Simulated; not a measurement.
A run of the program is set up as follows.

Contents of input.yaml:

```yaml
crystal:
  lattice:
    - [4.5667, 0.0, 0.0]
    - [0.0, 4.5667, 0.0]
    - [0.0, 0.0, 4.5667]
  atoms:
    - { symbol: Cs, position: [0.0, 0.0, 0.0] }
    - { symbol: I, position: [0.5, 0.5, 0.5] }
hamiltonian:
  xc: rpbe
  pseudopotentials: { kind: paw }
kpoints:
  mp_grid: { grid: [6, 6, 6] }
  band_path:
    path:
      - [[0.0, 0.0, 0.0], [0.0, 0.5, 0.0], [0.5, 0.5, 0.0], [0.0, 0.0, 0.0], [0.5, 0.5, 0.5], [0.0, 0.5, 0.0]]
      - [[0.5, 0.5, 0.0], [0.5, 0.5, 0.5]]
    npoints: 14
scf:
  occupations: { method: fermi_dirac, width: 0.05 }
  n_extra_bands: 6
output:
  forces: true
  stress: true
  eigenvalues: true
  fatbands: false
  write_density: true
  write_potential: true
  elf: true
  volumetric_format: npy
```

Potentials or basis: built-in PAW.

The run is started by

```sh
$ dft run input.yaml --threads 2 --pin off --max-ram 5632MiB --backend cpu --events-out ev --progress --plain --runs-dir out
```

**Question.** What does it give for the pressure?

**Answer.** 2.0 GPa.

**Question.** Predict the band gap on the k mesh.

**Answer.** 4.17 eV, indirect (least direct gap 4.26 eV).

**Question.** Predict the band gap along the path.

**Answer.** 4.17 eV, indirect (least direct gap 4.26 eV).

Levels at the corners of the path, in eV from the valence-band top:
```
point  band 10  band 11  band 12  band 13  band 14  band 15  band 16  band 17
    Γ    -7.12    -0.08    -0.08    -0.08     4.17     4.39     4.39     7.84
    X    -7.06    -1.49    -0.23    -0.23     5.40     6.72     6.89     6.93
    M    -7.03    -0.84    -0.84     0.00     4.48     5.10     6.22     6.22
    Γ    -7.12    -0.08    -0.08    -0.08     4.17     4.39     4.39     7.84
    R    -7.36    -1.26    -1.26    -1.26     7.38     7.38     7.38     7.97
    X    -7.06    -1.49    -0.23    -0.23     5.40     6.72     6.89     6.93
    M    -7.03    -0.84    -0.84     0.00     4.48     5.10     6.22     6.22
    R    -7.36    -1.26    -1.26    -1.26     7.38     7.38     7.38     7.97
```

Caveat: spin-orbit coupling is left out, which moves the levels of the heavy elements; the PAW data sets come from PBE, with cores solved anew for the run's functional, which leaves a small shift of forces and pressure. RPBE gaps usually lie below the measured ones, often by a third to a half.

The RPBE band structure behind this (2 atoms in its input) needed 5.5 s (wall time) on 2 threads of Intel Xeon at 2.5 GHz (Skylake/Cascade Lake), with a peak memory of 0.4 GiB. The host was shared with other jobs. The program was a development build.
